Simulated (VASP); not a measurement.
# TiSi (Cmmm) in VASP: single point with PBE

Aim: the single point of TiSi with PBE.

All numbers are computed with VASP 6.6.1; they aren't measurements. Logs are shortened: lines on timing, memory, paths and dates and some standing lists are left out, and cuts for length are marked.

## (1) Starting point

It takes space group Cmmm (No. 65, orthorhombic). Conventional cell: a = 3.632 Å, b = 4.235 Å, c = 3.804 Å, α = 90.00°, β = 90.00°, γ = 90.00°. Ti (site symmetry mmm) is surrounded by 8 Si at 2.63 to 2.85 Å and 4 Ti at 2.79 Å. Si (site symmetry mmm) has 8 Ti at 2.63 to 2.85 Å and 4 Si at 2.79 Å as nearest neighbours.

The cell comes from a database or a generator and needn't be the stable form of this composition.

## (2) Single point, PBE

File INCAR:

```
SYSTEM = TiSi
PREC = Accurate ; ENCUT = 450
EDIFF = 1E-6 ; ISMEAR = 0
SIGMA = 0.02 ; LREAL = .False.
LASPH = .True. ; NELM = 100
ALGO = Normal ; ISIF = 2
LWAVE = .False. ; LCHARG = .True.
GGA = PE ; LELF = .True.
LVHAR = .True. ; NBANDS = 15
```

File KPOINTS:

```
regular mesh
0
Gamma
  5 5 4
  0 0 0
```

File POSCAR:

```
TiSi
1.0
    1.8161780000     -2.1176240000      0.0000000000
    1.8161780000      2.1176240000      0.0000000000
    0.0000000000      0.0000000000      3.8039340000
Ti Si
1 1
Direct
    0.5000000000      0.5000000000      0.0000000000
    0.0000000000      0.0000000000      0.5000000000
```

Potentials or basis: VASP PAW PBE potentials, release 64 (Ti_sv_GW, Si_GW).

Command:

```sh
$ cat potpaw_PBE.64/Ti_sv_GW/POTCAR potpaw_PBE.64/Si_GW/POTCAR > POTCAR
$ mpirun -np 1 vasp_std > vasp.out
```

OUTCAR:

```text
SYSTEM = TiSi
   PREC = Accurate
   ENCUT = 450
   EDIFF = 1E-6
   ISMEAR = 0
   LREAL = .False.
   LASPH = .True.
   NELM = 100
   ISIF = 2
   GGA = PE

 ion  position               nearest neighbor table
   1  0.500  0.500  0.000-   2 2.63   2 2.63   2 2.63   2 2.63   2 2.85   2 2.85   2 2.85   2 2.85

   2  0.000  0.000  0.500-   1 2.63   1 2.63   1 2.63   1 2.63   1 2.85   1 2.85   1 2.85   1 2.85

  LATTYP: Found a base centered orthorhombic cell.
 ALAT       =     3.6323560000
 B/A-ratio  =     1.1659782246
 C/A-ratio  =     1.0472360088

  Lattice vectors:

 A1 = (   1.8161780000,  -2.1176240000,   0.0000000000)
 A2 = (   1.8161780000,   2.1176240000,   0.0000000000)
 A3 = (   0.0000000000,   0.0000000000,   3.8039340000)

Analysis of symmetry for initial positions (statically):
=====================================================================
 Subroutine PRICEL returns:
 Original cell was already a primitive cell.

 Routine SETGRP: Setting up the symmetry group for a
 base centered orthorhombic supercell.

 Subroutine GETGRP returns: Found  8 space group operations
 (whereof  8 operations were pure point group operations)
 out of a pool of  8 trial point group operations.

The static configuration has the point symmetry D_2h.

Analysis of symmetry for dynamics (positions and initial velocities):
=====================================================================
 Subroutine PRICEL returns:
 Original cell was already a primitive cell.

 Routine SETGRP: Setting up the symmetry group for a
 base centered orthorhombic supercell.

 Subroutine GETGRP returns: Found  8 space group operations
 (whereof  8 operations were pure point group operations)
 out of a pool of  8 trial point group operations.

The dynamic configuration has the point symmetry D_2h.

 Subroutine INISYM returns: Found  8 space group operations
 (whereof  8 operations are pure point group operations),
 and found     1 'primitive' translations

----------------------------------------------------------------------------------------

                                     Primitive cell

  volume of cell :      29.2597

  direct lattice vectors                    reciprocal lattice vectors
     1.816178000 -2.117624000  0.000000000     0.275303412 -0.236113682  0.000000000
     1.816178000  2.117624000  0.000000000     0.275303412  0.236113682  0.000000000
     0.000000000  0.000000000  3.803934000     0.000000000  0.000000000  0.262885739

  length of vectors
     2.789773097  2.789773097  3.803934000     0.362686696  0.362686696  0.262885739

  position of ions in fractional coordinates (direct lattice)
     0.500000000  0.500000000  0.000000000
     0.000000000  0.000000000  0.500000000

  ion indices of the primitive-cell ions
   primitive index   ion index
                 1           1
                 2           2

----------------------------------------------------------------------------------------

 KPOINTS: regular mesh

Automatic generation of k-mesh.
 Grid dimensions read from file:
 generate k-points for:    5    5    4

 Generating k-lattice:

  Cartesian coordinates                     Fractional coordinates (reciprocal lattice)
     0.055060682 -0.047222736  0.000000000     0.200000000  0.000000000  0.000000000
     0.055060682  0.047222736  0.000000000     0.000000000  0.200000000  0.000000000
     0.000000000  0.000000000  0.065721435     0.000000000  0.000000000  0.250000000

  Length of vectors
     0.072537339  0.072537339  0.065721435

  Shift w.r.t. Gamma in fractional coordinates (k-lattice)
     0.000000000  0.000000000  0.000000000

 Subroutine IBZKPT returns following result:
 ===========================================

 Found     27 irreducible k-points:

 Following reciprocal coordinates:
            Coordinates               Weight
  0.000000  0.000000  0.000000      1.000000
  0.200000 -0.000000  0.000000      4.000000
  0.400000  0.000000  0.000000      4.000000
  0.200000  0.200000  0.000000      2.000000
  0.400000  0.200000  0.000000      4.000000
 -0.400000  0.200000  0.000000      4.000000
[... 16 lines left out ...]
  0.400000  0.200000  0.500000      4.000000
 -0.400000  0.200000  0.500000      4.000000
 [... further k-points ...]
   k-points           NKPTS =     27   k-points in BZ     NKDIM =     27   number of bands    NBANDS=     15
   number of dos      NEDOS =    301   number of ions     NIONS =      2
   total plane-waves  NPLWV =  11200
   dimension x,y,z NGX =    20 NGY =   20 NGZ =   28
   dimension x,y,z NGXF=    40 NGYF=   40 NGZF=   56
   ions per type =               1   1
   NGX,Y,Z   is equivalent  to a cutoff of  11.92, 11.92, 12.24 a.u.
   NGXF,Y,Z  is equivalent  to a cutoff of  23.84, 23.84, 24.47 a.u.
 SYSTEM =  TiSi
   PREC   = accura    normal or accurate (medium, high low for compatibility)
   ISTART =      0    job   : 0-new  1-cont  2-samecut
   ICHARG =      2    charge: 1-file 2-atom 10-const
   ISPIN  =      1    spin polarized calculation?
   LNONCOLLINEAR =      F non collinear calculations
   LSORBIT =      F    spin-orbit coupling
   LASPH  =      T    aspherical Exc in radial PAW
   ENCUT  =  450.0 eV  33.07 Ry    5.75 a.u.   4.83  4.83  6.58*2*pi/ulx,y,z
   NELM   =    100;   NELMIN=  2; NELMDL= -5     # of ELM steps
   EDIFF  = 0.1E-05   stopping-criterion for ELM
   LREAL  =      F    real-space projection
[... 7 lines left out ...]
   TEBEG  =    0.0;   TEEND  =   0.0 temperature during run
   PSTRESS=    0.0 pullay stress
   NELECT =      16.0000    total number of electrons
   NUPDOWN=      -1.0000    fix difference up-down
   EMIN   =  10.00;   EMAX   =-10.00  energy-range for DOS
   EFERMI =   0.00;   METHOD = LEGACY
   ISMEAR =     0;   SIGMA  =   0.02  broadening in eV -4-tet -1-fermi 0-gaus
   EFERMI_NEDOS =   21; number of points for ismear=-14 and -15
   IALGO  =     38    algorithm
   IMIX   =      4    mixing-type and parameters
     AMIX     =   0.40;   BMIX     =  1.00
     AMIX_MAG =   1.60;   BMIX_MAG =  1.00
  volume/ion in A,a.u.               =      14.63        98.73
  Fermi-wavevector in a.u.,A,eV,Ry     =   1.338725  2.529824 24.384157  1.792185
  Thomas-Fermi vector in A             =   2.467173
   LORBIT       =      0    0 simple, 1 ext, 2 COOP (PROOUT), +10 PAW based schemes
   GGA     = PE    functional components
   LHFCALC =     F    Hartree Fock is set to
   AEXX    =    0.0000 exact exchange contribution
   IVDW    =     0    specifies the selected vdW correction
   LEPSILON=     F    determine dielectric tensor
   LRPA    =     F    only Hartree local field effects (RPA)
 non-spin polarized calculation
 Gauss-broadening in eV      SIGMA  =   0.02
  energy-cutoff  :      450.00
  volume of cell :       29.26
 maximum number of plane-waves:       650
   NGX =  9   NGY =  9   NGZ = 13

 number of electron      15.9999998 magnetization

 Free energy of the ion-electron system (eV)
  ---------------------------------------------------
  ext. energy  EPLUGINS =         0.00000000
  ---------------------------------------------------
  free energy    TOTEN  =       -16.46592352 eV

  energy without entropy =      -16.46437794  energy(sigma->0) =      -16.46515073

 E-fermi :   9.7163     XC(G=0): -11.7332

 val. band max:        9.7155552704   @ k =  -0.4000   0.2000   0.2500
 cond. band min:       9.7239545554   @ k =   0.0000   0.0000   0.2500
 fundamental gap:      0.0083992850
 Fermi energy:         9.7162920588

 k-point     1 :       0.0000    0.0000    0.0000
  band No.  band energies     occupation
      1     -46.8647      2.00000
      2     -23.2685      2.00000
      3     -22.8484      2.00000
      4     -22.7887      2.00000
      5      -1.8710      2.00000
      6       7.4319      2.00000
      7       8.1684      2.00000
      8       8.6878      2.00000
      9      11.5026      0.00000
     10      12.1526      0.00000
     11      12.7231      0.00000
     12      15.0236      0.00000
     13      15.8188      0.00000
     14      16.1918      0.00000
     15      18.2960      0.00000

 k-point     2 :       0.2000   -0.0000    0.0000
  band No.  band energies     occupation
      1     -46.8408      2.00000
      2     -23.2439      2.00000
      3     -23.0161      2.00000
      4     -22.8034      2.00000
      5      -1.0785      2.00000
      6       7.7055      2.00000
      7       7.8427      2.00000
      8       8.4060      2.00000
      9      11.9639      0.00000
     10      12.0756      0.00000
     11      12.4109      0.00000
     12      12.5226      0.00000
     13      16.0336      0.00000
     14      16.3636      0.00000
     15      20.1219      0.00000

 k-point     3 :       0.4000    0.0000    0.0000
  band No.  band energies     occupation
      1     -46.8017      2.00000
      2     -23.3206      2.00000
      3     -23.2039      2.00000
      4     -22.7844      2.00000
      5       1.1324      2.00000
      6       4.8443      2.00000
      7       7.0840      2.00000
      8       8.8888      2.00000
      9      11.5012      0.00000
     10      12.1320      0.00000
     11      13.2771      0.00000
     12      14.3476      0.00000
     13      15.2447      0.00000
     14      17.7101      0.00000
     15      17.8891      0.00000
[... 343 lines left out ...]
 k-point    23 :       0.4000    0.2000    0.5000
  band No.  band energies     occupation
      1     -46.7772      2.00000
      2     -23.2913      2.00000
      3     -23.2111      2.00000
      4     -22.9658      2.00000
      5       2.3239      2.00000
      6       5.7025      2.00000
      7       6.6409      2.00000
      8       9.5025      2.00000
      9      10.3648      0.00000
     10      11.3515      0.00000
     11      12.0207      0.00000
     12      12.9599      0.00000
     13      14.5886      0.00000
     14      15.8472      0.00000
     15      19.7094      0.00000

 k-point    24 :      -0.4000    0.2000    0.5000
  band No.  band energies     occupation
      1     -46.7786      2.00000
      2     -23.2824      2.00000
      3     -23.2147      2.00000
      4     -22.9540      2.00000
      5       1.9282      2.00000
      6       6.1900      2.00000
      7       6.3123      2.00000
      8       9.4649      2.00000
      9      11.3664      0.00000
     10      11.3935      0.00000
     11      12.0225      0.00000
     12      12.5154      0.00000
     13      15.0361      0.00000
     14      16.2477      0.00000
     15      18.7704      0.00000

 [... further k-points ...]
[... 5 lines left out ...]
  --------------------------------------------------------------------------------------
  -------------------------------------------------------------------------------------
  Total        0.5827126     -0.3104861     -0.5206078      0.0000000      0.0000000      0.0000000
  in kB       31.9076469    -17.0013138    -28.5069690      0.0000000      0.0000000      0.0000000
  external PRESSURE =      -4.5335453 kB  Pullay stress =       0.0000000 kB

 VOLUME and BASIS-vectors are now :
 -----------------------------------------------------------------------------
  energy-cutoff  :      450.00
  volume of cell :       29.26
      direct lattice vectors                 reciprocal lattice vectors
     1.816178000 -2.117624000  0.000000000     0.275303412 -0.236113682  0.000000000
     1.816178000  2.117624000  0.000000000     0.275303412  0.236113682  0.000000000
     0.000000000  0.000000000  3.803934000     0.000000000  0.000000000  0.262885739

 POSITION                                       TOTAL-FORCE (eV/Angst)
 -----------------------------------------------------------------------------------
      1.81618      0.00000      0.00000        -0.000000      0.000000      0.000000
      0.00000      0.00000      1.90197         0.000000     -0.000000      0.000000
 -----------------------------------------------------------------------------------
    total drift:                                0.000000      0.000000     -0.000000

  FREE ENERGIE OF THE ION-ELECTRON SYSTEM (eV)
  ---------------------------------------------------
  free  energy   TOTEN  =       -16.4659235237 eV

  energy  without entropy=      -16.4643779425  energy(sigma->0) =      -16.46515073
```

Wall time 24 s (1 thread of Intel Xeon Platinum 8488C (Sapphire Rapids), shared host); peak memory 0.15 GiB.

What came out:

```yaml
Free_energy: -16.4659 eV
Pressure: -0.5 GPa
Band_gap_on_the_k_mesh: none (metal or under the smearing width)
```

Stress tensor (GPa, compression positive):
```
 3.19  0.00  0.00
 0.00 -1.70  0.00
 0.00  0.00 -2.85
```

Levels at points of the mesh, in eV from the Fermi level:
| k point | band 6 | band 7 | band 8 | band 9 | band 10 | band 11 |
| --- | --- | --- | --- | --- | --- | --- |
| (0.00, 0.00, 0.00) | -2.28 | -1.55 | -1.03 | 1.79 | 2.44 | 3.01 |
| (0.00, 0.00, 0.50) | -6.37 | -0.73 | 0.70 | 0.74 | 1.80 | 3.09 |

Caveat: the k mesh is coarse (spacing up to 0.46 Å⁻¹), so the values aren't converged; the cutoff is under 1.25 times the usual one of these potentials, so pressure, stress and relaxed cells hold a basis-set (Pulay) error.

## (3) The reference run

An earlier run on the cell as given: functional PBEsol; potentials or basis VASP PAW PBE potentials, release 64 (Ti_sv, Si); cutoff 520 eV; k mesh 10 × 10 × 7; occupations fermi-dirac, width 0.05 eV; no spin polarisation.

- Pressure: -4.3 GPa
- Band gap on the k mesh: none (metal or under the smearing width)
